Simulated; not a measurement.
The cell is COD entry 9008745, as deposited and not checked against the literature; nothing was relaxed.

An input for ThSb: DFT, PBE, all-electron LAPW, scalar-relativistic.

```yaml
crystal:
  lattice:
    - [0.0, 3.159, 3.159]
    - [3.159, 0.0, 3.159]
    - [3.159, 3.159, 0.0]
  atoms:
    - { symbol: Th, position: [0.0, 0.0, 0.0] }
    - { symbol: Sb, position: [0.5, 0.5, 0.5] }
kpoints:
  mp_grid: { grid: [9, 9, 9] }
  band_path:
    path:
      - [0.0, 0.0, 0.0]
      - [0.5, 0.0, 0.5]
      - [0.625, 0.25, 0.625]
      - [0.375, 0.375, 0.75]
      - [0.0, 0.0, 0.0]
      - [0.5, 0.5, 0.5]
      - [0.5, 0.25, 0.75]
      - [0.5, 0.0, 0.5]
    npoints: 8
scf:
  occupations: { method: fermi_dirac, width: 0.05 }
hamiltonian:
  xc: pbe
  pseudopotentials: { kind: all_electron, lapw: { basis_error: 0.0005 } }
output:
  forces: true
  stress: true
  eigenvalues: true
  fatbands: true
  populations: true
  dos: { projected: true, de: 0.2, e_range: [-14, 8] }
```

Set-up and iterations as logged by the program (the results part is left out, to be predicted):

```
Th: projections on atomic orbitals take those of the free atom 1s2 2s2 2p6 3s2 3p6 3d10 4s2 4p6 4d10 4f14 5s2 5p6 5d10 5f0 6s2 6p6 6d2 7s2, of charge +0.00 (hamiltonian.pseudopotentials.projection_atoms)
Sb: projections on atomic orbitals take those of the free atom 1s2 2s2 2p6 3s2 3p6 3d10 4s2 4p6 4d10 5s2 5p3, of charge +0.00 (hamiltonian.pseudopotentials.projection_atoms)
LAPW: plane waves up to 7.123 Å⁻¹, error target 5.0e-4 eV per atom; small_component_spin mean_spin; Sb in spheres of 1.600 Å, 23 of its electrons in bands, Dirac shells []; Th in spheres of 1.559 Å, 30 of its electrons in bands, Dirac shells []
Engine: dft
Pseudopotentials: kind: all_electron
Pseudopotential: Th, LAPW, valence charge 30, Koelling and Harmon's equation, gaussian nucleus
Pseudopotential: Sb, LAPW, valence charge 23, Koelling and Harmon's equation, gaussian nucleus
Functional definition: PBE
  parameter kappa = 0.804
  parameter beta = 0.06672455060314922
  exchange = pbe_x(kappa = kappa, mu = beta*pi^2/3)
  correlation = pbe_c(beta = beta)
Crystal: 2 atoms, lattice volume = 63.049 Å³
Basis set: ecut = 193.31399990980913 eV, 387 PW (Γ), exchange–correlation at level 2
Bands: 32, of which v1, the nominal top of the filled ones, is band 27 counted from 1 (26 counted from 0)
Symmetry: 48 space group operations
Space group: Fm-3m (ITA 225), of the structure as read, at distance tolerance 4.0e-5 Å
k-points: 35 of 729
Non-local potential: Th, projectors of the file, none
Non-local potential: Sb, projectors of the file, none
Initial density: superposition of atomic densities (chi_scale 0.1, normalization cell, long waves kept (reshape's long-wave potential 0.00 eV rms))
Initial wavefunctions: plane waves of lowest kinetic energy (no species holds an atomic orbital)
Functional: x = pbe(κ = 0.804, μ = 0.2195149727645171), c = pbe(β = 0.06672455060314922)
iter 1 solved again at ethr=4.63e-4 eV; its pass at ethr=1.00e-1 eV (dr2=2.45e-1 eV) is discarded
SCF iter   1: F=—  HF=-895672.840982 eV  |F-HF|=—  |Δ(HF+E_count)|=         —  Δρ=1.41e-2  dr2=2.45e-1  ethr=4.63e-4  ⟨swp⟩=2.7  Hψ=7361  notcnv=0
SCF iter   2: F=—  HF=-895672.838205 eV  |F-HF|=—  |Δ(HF+E_count)|=   2.78e-3  Δρ=1.26e-2  dr2=2.40e-1  ethr=4.63e-4  ⟨swp⟩=2.1  Hψ=3645  notcnv=0  defer=1
SCF iter   3: F=—  HF=-895672.806539 eV  |F-HF|=—  |Δ(HF+E_count)|=   3.17e-2  Δρ=7.19e-3  dr2=8.31e-2  ethr=4.53e-4  ⟨swp⟩=2.0  Hψ=3608  notcnv=0
iter 4 solved again at ethr=1.34e-5 eV; its pass at ethr=1.57e-4 eV (dr2=7.12e-3 eV) is discarded
SCF iter   4: F=—  HF=-895672.799812 eV  |F-HF|=—  |Δ(HF+E_count)|=   6.73e-3  Δρ=2.14e-3  dr2=7.13e-3  ethr=1.34e-5  ⟨swp⟩=2.0  Hψ=5699  notcnv=0
SCF iter   5: F=—  HF=-895672.801437 eV  |F-HF|=—  |Δ(HF+E_count)|=         —  Δρ=6.41e-4  dr2=6.42e-4  ethr=1.34e-5  ⟨swp⟩=2.0  Hψ=3469  notcnv=0
the basis was enlarged: its passes take 177.1 KiB over the memory plan, 1 of 1 planned eigensolver slots
SCF iter   6: F=—  HF=-895672.800640 eV  |F-HF|=—  |Δ(HF+E_count)|=   7.97e-4  Δρ=4.08e-4  dr2=1.46e-4  ethr=1.21e-6  ⟨swp⟩=2.0  Hψ=3469  notcnv=0
SCF iter   7: F=—  HF=-895672.800664 eV  |F-HF|=—  |Δ(HF+E_count)|=   2.36e-5  Δρ=9.58e-5  dr2=6.52e-6  ethr=2.76e-7  ⟨swp⟩=2.7  Hψ=3495  notcnv=0
SCF iter   8: F=—  HF=-895672.800652 eV  |F-HF|=—  |Δ(HF+E_count)|=   1.15e-5  Δρ=2.89e-5  dr2=5.54e-7  ethr=1.23e-8  ⟨swp⟩=2.7  Hψ=3503  notcnv=0
SCF iter   9: F=-895672.800652 eV  HF=-895672.800652 eV  |F-HF|=5.76e-8  |Δ(HF+E_count)|=   1.31e-7  Δρ=9.94e-6  dr2=3.75e-8  ethr=1.04e-9  ⟨swp⟩=3.0  Hψ=3536  notcnv=0
```

Q: What pressure will this run report?

A: 2.12 GPa (positive in compression).

Q: Is there a band gap?

A: none: with an odd electron count and no spin polarisation the bands can't all be full, a metal in this set-up (spin order or a larger cell could open a gap).

Timing: the run behind this (2 atoms in its input) took 27 s (wall time) on one thread (processor not recorded). The program was a development build.
